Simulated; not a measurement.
# Te2Pt (P-3m1): surface slab, by script

A script is to give a surface slab; the system is Te2Pt (P-3m1).

The COD entry's cell or inner coordinates are ideal or old and differ from later refinements, so a difference from it is no clean test against experiment.

Computed with an electronic-structure code, driven from Python. Level of theory: DFT RPBE, plane waves, PAW.

## (1) Starting point

It takes space group P-3m1 (No. 164, trigonal). The conventional cell has a = 4.010 Å, b = 4.010 Å, c = 5.201 Å, α = 90.00°, β = 90.00°, γ = 120.00°. Around Te (site symmetry 3m) lie 3 Pt at 2.66 Å. Pt (site symmetry -3m) is surrounded by 6 Te at 2.66 Å.

No structure file is read: the coordinates are typed or built in the script.

## (2) The code

File run_slab.py:

```python
# -*- coding: utf-8 -*-
"""Cutting and solving a surface of Te2Pt."""

import dft as az
from ase import Atoms
from ase.build import surface
import numpy as np

atoms = Atoms(
    ["Te", "Te", "Pt"],
    scaled_positions=[
        (1 / 3, 2 / 3, 0.25),
        (2 / 3, 1 / 3, 0.75),
        (0.0, 0.0, 0.0),
    ],
    cell=[
        (4.01, 0.0, 0.0),
        (-2.005, 3.472762, 0.0),
        (0.0, 0.0, 5.201),
    ],
    pbc=True,
)
# the plane is named in the basis of this cell
slab = surface(atoms, (0, 1, 0), 3, vacuum=6.0)
slab.pbc = True

print(slab.get_chemical_formula(), "area {:.3f} A^2, cell height {:.2f} A".format(np.linalg.norm(np.cross(slab.cell[0], slab.cell[1])), slab.cell[2, 2]))


def prepared(structure):
    return (
        az.Crystal.from_ase(structure).calculation()
        .functional("rpbe")
        .basis(47 * az.Ry, density_ratio=6)
        .occupations("Fermi-Dirac")
        .scf(self_checks="high")
    )


model = (
    prepared(slab)
    .kpoints(4, 5, 1)
    .electric_field(axis=3, dipole_correction=True)
    .relax(force_tolerance=0.03, max_steps=30)
)
out = model.run()
summary = out.report

print(f"slab free energy {summary['free_energy_ev']:.4f} eV, Fermi level {summary['fermi_energy_ev']:.3f} eV")
face = summary["work_function"]
print("work function (eV), upper and lower face:", *(round(face[k], 3) for k in ("phi_plus_ev", "phi_minus_ev") if face.get(k) is not None))
print(f"dipole {face['dipole_moment_e_ang']:+.4f} e A")

# surface energy from the bulk energy at the same settings
bulk = prepared(atoms).kpoints(8, 8, 5).run().report
excess = summary["free_energy_ev"] - bulk["free_energy_ev"] * len(slab) / len(atoms)
area = np.linalg.norm(np.cross(slab.cell[0], slab.cell[1]))
print(f"mean surface energy {excess / (2 * area) * 16.02177:.3f} J/m^2 ({1000 * excess / (2 * area):.1f} meV/A^2)")

print("atom   z before  z after (A)")
for atom, site in zip(slab, out.lattice.sites):
    print(f"{atom.symbol:3s} {atom.z:9.3f} {site.position_ang[2]:9.3f}")
```

## (3) The calls as engine input

The engine receives this input (first run):

```yaml
crystal:
  lattice:
    - [5.201, 0.0, 0.0]
    - [0.0, 4.01, 0.0]
    - [0.0, 0.0, 21.260698666666666]
  atoms:
    - { symbol: Te, position: [0.25, 0.0, 0.39110542870839493] }
    - { symbol: Te, position: [0.75, 0.4999999999999999, 0.3366581430625924] }
    - { symbol: Pt, position: [0.0, 0.0, 0.2822108574167898] }
    - { symbol: Te, position: [0.25, 0.5, 0.5544472856458026] }
    - { symbol: Te, position: [0.75, 0.9999999999999998, 0.5] }
    - { symbol: Pt, position: [0.0, 0.5, 0.4455527143541974] }
    - { symbol: Te, position: [0.25, 0.0, 0.7177891425832101] }
    - { symbol: Te, position: [0.75, 0.4999999999999999, 0.6633418569374077] }
    - { symbol: Pt, position: [0.0, 0.0, 0.6088945712916051] }
basis:
  ecutwfc: 639.467576780718
  ecutrho_ratio: 6
kpoints:
  mp_grid:
    grid: [4, 5, 1]
hamiltonian:
  xc: rpbe
efield:
  axis: 3
  dipole_correction: true
scf:
  self_checks: high
  occupations:
    method: fermi_dirac
relax:
  f_tol: 0.03
  max_steps: 30
```

## (4) Running it

The run is started by

```
> python run_slab.py
```

Output:

```text
Pt3Te6 area 20.856 A^2, cell height 21.26 A
RunWarning: efield: at this solve's end the planar-averaged density reaches 2.26e-5 e/Å³ inside the ramp window [0.9030, 0.0970] (bound 1e-5 e/Å³); the window's nearer edge stands 3.94 Å from this solve's nearest atom along the axis. Its work functions, free energy, forces, stress, dipole, levels and responses can be [...]
slab free energy -79544.5032 eV, Fermi level 4.509 eV
work function (eV), upper and lower face: 4.693 4.289
dipole -0.0466 e A
mean surface energy 0.592 J/m^2 (36.9 meV/A^2)
atom   z before  z after (A)
Te      8.315     8.337
Te      7.158     6.816
Pt      6.000     6.099
Te     11.788    11.894
Te     10.630    10.601
Pt      9.473     9.387
Te     15.261    15.286
Te     14.103    14.241
Pt     12.946    13.014
```

(Warnings from the package without file and line, shortened, repeats left out.)

It took 1.8 min on 1 thread of AMD EPYC 9R45 (Zen 5), shared host; peak memory 1.4 GiB.

## (5) What changed from run to run

The engine's inputs for the other runs:

Run 2, against run 1:

```diff
@@ -3,3 +3,3 @@
-    - [5.201, 0.0, 0.0]
-    - [0.0, 4.01, 0.0]
-    - [0.0, 0.0, 21.260698666666666]
+    - [4.01, 0.0, 0.0]
+    - [-2.005, 3.472762, 0.0]
+    - [0.0, 0.0, 5.201]
@@ -7,9 +7,3 @@
-    - { symbol: Te, position: [0.25, 0.0, 0.39110542870839493] }
-    - { symbol: Te, position: [0.75, 0.4999999999999999, 0.3366581430625924] }
-    - { symbol: Pt, position: [0.0, 0.0, 0.2822108574167898] }
-    - { symbol: Te, position: [0.25, 0.5, 0.5544472856458026] }
-    - { symbol: Te, position: [0.75, 0.9999999999999998, 0.5] }
-    - { symbol: Pt, position: [0.0, 0.5, 0.4455527143541974] }
-    - { symbol: Te, position: [0.25, 0.0, 0.7177891425832101] }
-    - { symbol: Te, position: [0.75, 0.4999999999999999, 0.6633418569374077] }
-    - { symbol: Pt, position: [0.0, 0.0, 0.6088945712916051] }
+    - { symbol: Te, position: [0.3333333333333333, 0.6666666666666666, 0.25] }
+    - { symbol: Te, position: [0.6666666666666665, 0.3333333333333333, 0.75] }
+    - { symbol: Pt, position: [0.0, 0.0, 0.0] }
@@ -21 +15 @@
-    grid: [4, 5, 1]
+    grid: [8, 8, 5]
@@ -24,3 +17,0 @@
-efield:
-  axis: 3
-  dipole_correction: true
@@ -31,3 +21,0 @@
-relax:
-  f_tol: 0.03
-  max_steps: 30
```

## (6) The runs side by side

From the records of these 2 runs:

```tsv
run	kind of run	system	space group at the end	k mesh	efield.axis	efield.dipole_correction	energy from run 2 (meV/atom)	SCF cycles in all	CPU time (s)
1	relaxation	Te2Pt (9 atoms)	Pm	[4, 5, 1]	3	yes	171.12	33	110
2	single point	Te2Pt (3 atoms)	P-3m1	[8, 8, 5]	not set	not set	0.00	6	2.9
```

Energies are free energies F = E - TS of the smeared occupations. 

## (7) Path of the relaxation of run 1

The steps of the relaxation:

| step | energy from step 1 (eV/cell) | largest force component (eV/Å) |
| --- | --- | --- |
| 1 | 0.0000 | 1.6244 |
| 2 | -0.5063 | 0.7866 |
| 3 | -0.5956 | 0.2135 |
| 4 | -0.6264 | 0.2548 |
| 5 | -0.6377 | 0.0275 |
| 6 | -0.6377 | 0.0278 |

Step 1 is the start.

## (8) Potential across the slab (run 1)

(z (Å), potential (eV)): (0.0, 9.00), (0.5, 8.91), (1.0, 8.81), (1.5, 8.80), (2.0, 8.80), (2.5, 8.80), (3.0, 8.79), (3.4, 8.78), (3.9, 8.72), (4.4, 8.51), (4.9, 7.70), (5.4, 4.05), (5.9, -2.68), (6.4, -2.96), (6.9, 3.15), (7.4, 1.49), (7.9, 2.50), (8.4, 4.67), (8.9, -1.43), (9.4, -3.58), (9.8, -2.04), (10.3, 3.54), (10.8, 3.63), (11.3, 0.34), (11.8, 4.51), (12.3, 1.02), (12.8, -3.07), (13.3, -2.43), (13.8, 1.37), (14.3, 4.12), (14.8, 0.77), (15.3, 4.82), (15.7, 4.74), (16.2, 6.62), (16.7, 8.56), (17.2, 9.04), (17.7, 9.16), (18.2, 9.19), (18.7, 9.20), (19.2, 9.20), (19.7, 9.20), (20.2, 9.20), (20.7, 9.11), (21.2, 9.02)

The table samples the curve, which swings with the atomic planes.

Vacuum levels 9.202 and 8.798 eV, Fermi level 4.509 eV.

## (9) Outcome

| quantity | value |
| --- | --- |
| mean surface energy | 0.592 J/m² |
| runs compared | 2 |
| moves of the relaxation of run 1 | 4 |
| energy gained in run 1 | 70.9 meV/atom |
| last largest force component of run 1 | 0.0278 eV/Å |
| vacuum level less Fermi level, upper / lower face (run 1) | 4.69 / 4.29 eV |

**Reading.** Miller indices refer to the cell that the script starts from. The surface energy is the mean of both faces of a thin slab, not converged with thickness. Run 1: After 4 moves the largest shift is 0.349 Å, of atom 2 (Te). The two faces differ by 0.40 eV, so the slab carries a dipole. What to keep in mind:
- The density doesn't vanish in the vacuum (a short gap or a low cutoff), which blurs the vacuum level.
- The mesh is modest for a metal, so energies can be off by several to tens of meV an atom and pressures by half a GPa or more; differences at equal mesh fare better.
- The relaxation stopped at 0.028 eV/Å, so the energy gained is a lower bound and displacements are uncertain.
- Only differences from the Fermi energy are physical; the zero of the scale is a convention.
- Of the deposited cell: the entry's cell lengths or inner coordinates differ somewhat from later room-temperature determinations.
- Spin-orbit coupling, which matters for elements this heavy, is left out.
- The slab is thin and cut from the structure as given; a cut can leave two unlike or polar faces, and the surface energy is then their mean. Miller indices refer to the vectors of the cell as typed, and the lattice isn't relaxed for this functional, so relaxation and surface energy can hold strain.
